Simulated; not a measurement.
# Li2S (Fm-3m): convergence with smearing width

Aim: find how far smearing width must go before the results for Li2S settle, at LDA. This setting moves, with any that are tied to it; all else stays.

Program: an electronic-structure code. These are calculated values, not measurements. Logs are shortened: lines on timing, memory, paths and dates and some standing lists are left out, and cuts for length are marked.

## 1. Starting point

The structure is cubic, space group Fm-3m (No. 225). Conventional cell: a = 5.689 Å, b = 5.689 Å, c = 5.689 Å, α = 90.00°, β = 90.00°, γ = 90.00°. S (site symmetry m-3m) is surrounded by 8 Li at 2.46 Å. Li (site symmetry -43m) has 4 S at 2.46 Å as nearest neighbours.

## 2. With smearing width 0.3 eV

Contents of input.yaml:

```yaml
crystal:
  lattice:
    - [0.0, 2.8445, 2.8445]
    - [2.8445, 0.0, 2.8445]
    - [2.8445, 2.8445, 0.0]
  atoms:
    - { symbol: S, position: [0.0, 0.0, 0.0] }
    - { symbol: Li, position: [0.75, 0.75, 0.75] }
    - { symbol: Li, position: [0.25, 0.25, 0.25] }
hamiltonian:
  xc: lda
  pseudopotentials: { kind: paw }
kpoints:
  mp_grid: { grid: [7, 7, 7] }
scf:
  occupations: { method: fermi_dirac, width: 0.3 }
output:
  forces: true
  stress: true
  eigenvalues: true
```

Potentials or basis: built-in PAW.

Started as:

```sh
$ dft run input.yaml --threads 2 --pin off --max-ram 5632MiB --backend cpu --events-out ev --progress --plain --runs-dir out
```

Standard output:

```text
Warning: RAYON_NUM_THREADS=2 ignored (pool sized by the plan → 2); use --threads N
band count auto-derived: 11 (N_el = 12.0; filled up to band 6; 10 by the electrons, moments and atoms)
Engine: dft, aarch64-unknown-linux-gnu
Pseudopotentials: kind: paw
Pseudopotential: S, paw, valence charge 6, recommended cutoff 420 eV (normal), S.paw
Pseudopotential: Li, paw, valence charge 3, recommended cutoff 420 eV (normal), Li.paw
Functional definition: SPW92
  exchange = slater_x
  correlation = pw_c
Crystal: 3 atoms, lattice volume = 46.031 Å³
Basis set: ecut = 420 eV, 893 PW (Γ)
Bands: 11, of which v1, the nominal top of the filled ones, is band 6 counted from 1 (5 counted from 0)
Symmetry: 48 space group operations
Space group: Fm-3m (ITA 225), of the structure as read, at distance tolerance 3.6e-5 Å
k-points: 20 of 343
Non-local potential: S, projectors of the file, l = 0: 2, l = 1: 2, l = 2: 2
Non-local potential: Li, projectors of the file, l = 0: 3, l = 1: 2, l = 2: 1
PAW form: soft (Blöchl's): semilocal exchange-correlation on the pseudo side does not see the compensation charge
PAW frozen core: S, regenerated for the run's functional, and the local potential with it (the file was generated under x = pbe(κ = 0.804, μ = 0.2195149727645171), c = pbe(β = 0.06672455060314922))
PAW one-centre angular grid: S, 110 points (default); XC on 64 Gauss nodes
PAW one-centre angular grid: Li, 110 points (default); XC on 64 Gauss nodes
Initial density: superposition of atomic densities (neutral atoms: chi_scale 0, normalization atom), corrected by the library's trained network
Initial wavefunctions: pseudopotential atomic-orbital guess
Functional: x = slater, c = lda
SCF iter   1: F=—  HF=-1277.042080 eV  |F-HF|=—  |Δ(HF+E_count)|=         —  Δρ=5.94e-3  dr2=9.94e-3  ethr=1.77e-3  ⟨swp⟩=4.0  Hψ=1196  notcnv=0
preconditioner: auto → none  [insulator: Δε(μ)=3.258 eV  Ē_g=11.330 eV  σ=0.300 eV  W_gap=0.99  n_scr=8 (ndim 8)  ℏωp=15.5 eV  f_vac=0.002  D(μ)=0.00/eV (n_scr^D=0)  ε∞_Penn≈2.9]
SCF iter   2: F=—  HF=-1277.031946 eV  |F-HF|=—  |Δ(HF+E_count)|=   1.01e-2  Δρ=2.61e-3  dr2=1.25e-3  ethr=8.28e-5  ⟨swp⟩=2.0  Hψ=420  notcnv=0
SCF iter   3: F=—  HF=-1277.030279 eV  |F-HF|=—  |Δ(HF+E_count)|=   1.67e-3  Δρ=6.95e-4  dr2=4.18e-4  ethr=1.04e-5  ⟨swp⟩=2.0  Hψ=340  notcnv=0
SCF iter   4: F=—  HF=-1277.030138 eV  |F-HF|=—  |Δ(HF+E_count)|=   1.41e-4  Δρ=1.04e-4  dr2=3.42e-6  ethr=3.49e-6  ⟨swp⟩=2.1  Hψ=278  notcnv=0
SCF iter   5: F=—  HF=-1277.030139 eV  |F-HF|=—  |Δ(HF+E_count)|=   4.72e-7  Δρ=1.54e-5  dr2=9.78e-8  ethr=2.85e-8  ⟨swp⟩=2.1  Hψ=295  notcnv=0
SCF iter   6: F=-1277.030139 eV  HF=-1277.030139 eV  |F-HF|=5.87e-11  |Δ(HF+E_count)|=   3.00e-8  Δρ=1.15e-6  dr2=1.72e-10  ethr=8.15e-10  ⟨swp⟩=2.4  Hψ=720  notcnv=0
SCF 1 converged in 6 iterations: F = -1277.030139 eV  dr2 = 1.72e-10
SCF converged after 6 iterations
Free energy (F): -1277.030139 eV
Harris-Foulkes:  -1277.030139 eV  (|F-HF|=5.87e-11)
Internal energy: -1277.026922 eV  (E = F + TS)
E sigma→0 (E₀):  -1277.028530 eV
Entropy (-TS):   -0.003216 eV (-1.072 meV/atom)
Fermi energy:    4.081136 eV
--- Per-component energies (eV) ---
  E_band       = -176.031456
  E_kinetic    = 152.724444
  E_local      = -368.032346  (includes V_loc(G=0)·N_el)
  E_nonlocal   = -36.738261
  E_hartree    = 110.841694
  E_xc         = -118.809739
  E_vxc        = -117.147505  (∫ρ·V_xc dr)
  E_paw        = -605.935564  (= ΣΔE_a)
  E_vpaw       = -28.521272  (= ΣTr[D̂ρ^β])
  E_aug_tail   = 0.000054  (compensation charges beyond the density's cutoff)
  E_ewald      = -411.230403
  E_core_change = 0.153198  (= ΣΔE_core)
  E_smearing   = -0.003216  (= −TS)
  E_closure    = -0.000000  (closes the sum)
  Σ components = -1277.030139   (vs F -1277.030139, Δ=0.00e0)
--- Forces (eV/Å), atoms counted from 1 ---
  atom   1  S      0.00000000    -0.00000000     0.00000000
  atom   2  Li     0.00000000    -0.00000000     0.00000000
  atom   3  Li     0.00000000    -0.00000000     0.00000000
  max |Σ_I F_I| component: 1.85e-17 eV/Å
--- Stress (GPa, compression-positive) ---
       -2.639385      -0.000000       0.000000
        0.000000      -2.639385       0.000000
        0.000000      -0.000000      -2.639385
  P = ⅓ Tr σ = -2.6394 GPa (-26.394 kbar)
--- Band table (eV; the first three rows and the last of 20) ---
  k-point 0: bands = ["-40.9887", "-40.9394", "-8.8255", "2.1757", "2.1757", "2.1757", "6.2534", "8.1817", "8.1817", "8.1817", "13.2260"]
  k-point 1: bands = ["-40.9861", "-40.9417", "-8.7521", "1.4028", "2.0585", "2.0585", "6.7877", "8.4793", "8.4793", "8.6554", "12.0898"]
  k-point 2: bands = ["-40.9788", "-40.9481", "-8.5737", "0.1438", "1.8290", "1.8290", "7.5277", "8.7605", "8.7605", "9.6579", "12.0069"]
  k-point 19: bands = ["-40.9637", "-40.9617", "-8.2633", "0.0335", "0.2690", "0.7774", "7.2928", "9.4394", "10.8278", "11.3486", "12.9390"]
```

Wall time 0.52 s (2 threads of Arm Neoverse V1, shared host); peak memory 0.26 GiB.

What came out:

```
Free energy            : -1277.0301 eV
Pressure               : -2.6 GPa
Band gap on the k mesh : 3.31 eV, indirect (least direct gap 4.08 eV)
```

## 3. With smearing width 0.2 eV

input.yaml, as its differences from that of step 2:

```diff
@@ -15,3 +15,3 @@
 scf:
-  occupations: { method: fermi_dirac, width: 0.3 }
+  occupations: { method: fermi_dirac, width: 0.2 }
 output:
```

Potentials or basis: built-in PAW.

Started as:

```sh
$ dft run input.yaml --threads 2 --pin off --max-ram 5632MiB --backend cpu --events-out ev --progress --plain --runs-dir out
```

Run time: 0.51 s. Hardware: 2 threads of Arm Neoverse V1, shared host; peak memory 0.26 GiB.

What came out:

| Item | Value |
| --- | --- |
| Free energy | -1277.0297 eV |
| Pressure | -2.6 GPa |
| Band gap on the k mesh | 3.31 eV, indirect (least direct gap 4.08 eV) |

## 4. With smearing width 0.15 eV

input.yaml, as its differences from that of step 3:

```diff
@@ -15,3 +15,3 @@
 scf:
-  occupations: { method: fermi_dirac, width: 0.2 }
+  occupations: { method: fermi_dirac, width: 0.15 }
 output:
```

Started as:

```sh
$ dft run input.yaml --threads 2 --pin off --max-ram 5632MiB --backend cpu --events-out ev --progress --plain --runs-dir out
```

It took 0.52 s on 2 threads of Arm Neoverse V1, shared host; peak memory 0.26 GiB.

Results:

* Free energy: -1277.0297 eV
* Pressure: -2.6 GPa
* Band gap on the k mesh: 3.31 eV, indirect (least direct gap 4.08 eV)

## 5. With smearing width 0.1 eV

input.yaml, as its differences from that of step 4:

```diff
@@ -15,3 +15,3 @@
 scf:
-  occupations: { method: fermi_dirac, width: 0.15 }
+  occupations: { method: fermi_dirac, width: 0.1 }
 output:
```

Started as:

```sh
$ dft run input.yaml --threads 2 --pin off --max-ram 5632MiB --backend cpu --events-out ev --progress --plain --runs-dir out
```

Run time: 0.5 s. Hardware: 2 threads of Arm Neoverse V1, shared host; peak memory 0.26 GiB.

What came out:

| Item | Value |
| --- | --- |
| Free energy | -1277.0297 eV |
| Pressure | -2.6 GPa |
| Band gap on the k mesh | 3.31 eV, indirect (least direct gap 4.08 eV) |

## 6. With smearing width 0.05 eV

input.yaml, as its differences from that of step 5:

```diff
@@ -15,3 +15,3 @@
 scf:
-  occupations: { method: fermi_dirac, width: 0.1 }
+  occupations: { method: fermi_dirac, width: 0.05 }
 output:
```

Potentials or basis: built-in PAW.

Started as:

```sh
$ dft run input.yaml --threads 2 --pin off --max-ram 5632MiB --backend cpu --events-out ev --progress --plain --runs-dir out
```

Run time: 0.5 s. Hardware: 2 threads of Arm Neoverse V1, shared host; peak memory 0.26 GiB.

Results (log left out):

- Free energy: -1277.0297 eV
- Pressure: -2.6 GPa
- Band gap on the k mesh: 3.31 eV, indirect (least direct gap 4.08 eV)

## 7. With smearing width 0.025 eV

input.yaml, as its differences from that of step 6:

```diff
@@ -15,3 +15,3 @@
 scf:
-  occupations: { method: fermi_dirac, width: 0.05 }
+  occupations: { method: fermi_dirac, width: 0.025 }
 output:
```

Started as:

```sh
$ dft run input.yaml --threads 2 --pin off --max-ram 5632MiB --backend cpu --events-out ev --progress --plain --runs-dir out
```

Wall time 0.52 s (2 threads of Arm Neoverse V1, shared host); peak memory 0.26 GiB.

Results (log left out):

| Property | Result |
| --- | --- |
| Free energy | -1277.0297 eV |
| Pressure | -2.6 GPa |
| Band gap on the k mesh | 3.31 eV, indirect (least direct gap 4.08 eV) |

## 8. With smearing width 0.01 eV

input.yaml, as its differences from that of step 7:

```diff
@@ -15,3 +15,3 @@
 scf:
-  occupations: { method: fermi_dirac, width: 0.025 }
+  occupations: { method: fermi_dirac, width: 0.01 }
 output:
```

Started as:

```sh
$ dft run input.yaml --threads 2 --pin off --max-ram 5632MiB --backend cpu --events-out ev --progress --plain --runs-dir out
```

Wall time 0.51 s (2 threads of Arm Neoverse V1, shared host); peak memory 0.26 GiB.

The run converged. Its results:

```yaml
Free_energy: -1277.0297 eV
Pressure: -2.6 GPa
Band_gap_on_the_k_mesh: 3.31 eV, indirect (least direct gap 4.08 eV)
```

## 9. With smearing width 0.005 eV

input.yaml, as its differences from that of step 8:

```diff
@@ -15,3 +15,3 @@
 scf:
-  occupations: { method: fermi_dirac, width: 0.01 }
+  occupations: { method: fermi_dirac, width: 0.005 }
 output:
```

Potentials or basis: built-in PAW.

Started as:

```sh
$ dft run input.yaml --threads 2 --pin off --max-ram 5632MiB --backend cpu --events-out ev --progress --plain --runs-dir out
```

Wall time 0.51 s (2 threads of Arm Neoverse V1, shared host); peak memory 0.26 GiB.

Results (log left out):

```
Free energy            : -1277.0297 eV
Pressure               : -2.6 GPa
Band gap on the k mesh : 3.31 eV, indirect (least direct gap 4.08 eV)
```

## 10. The series at a glance

```
smearing width  energy less the tightest run, at zero smearing (meV/atom)  SCF cycles  CPU time (s)  peak memory (GiB)
        0.3 eV                                                       0.40           6          0.87               0.26
        0.2 eV                                                       0.01           6          0.84               0.26
       0.15 eV                                                       0.00           6          0.86               0.26
        0.1 eV                                                       0.00           6          0.83               0.26
       0.05 eV                                                       0.00           6          0.83               0.26
      0.025 eV                                                       0.00           6          0.86               0.26
       0.01 eV                                                       0.00           6          0.85               0.26
      0.005 eV                                                       0.00           6          0.86               0.26
```

Against the tightest run, the energy stays within 1 meV/atom from 0.3 eV on. The tightest run that finished is the yardstick and may itself not be fully converged.

Caveats: odd divisions of the mesh miss points on the zone boundary, where band edges often lie, so the gap on the mesh can be too wide; the PAW data sets come from PBE, with cores solved anew for the run's functional, which leaves a small shift of forces and pressure.
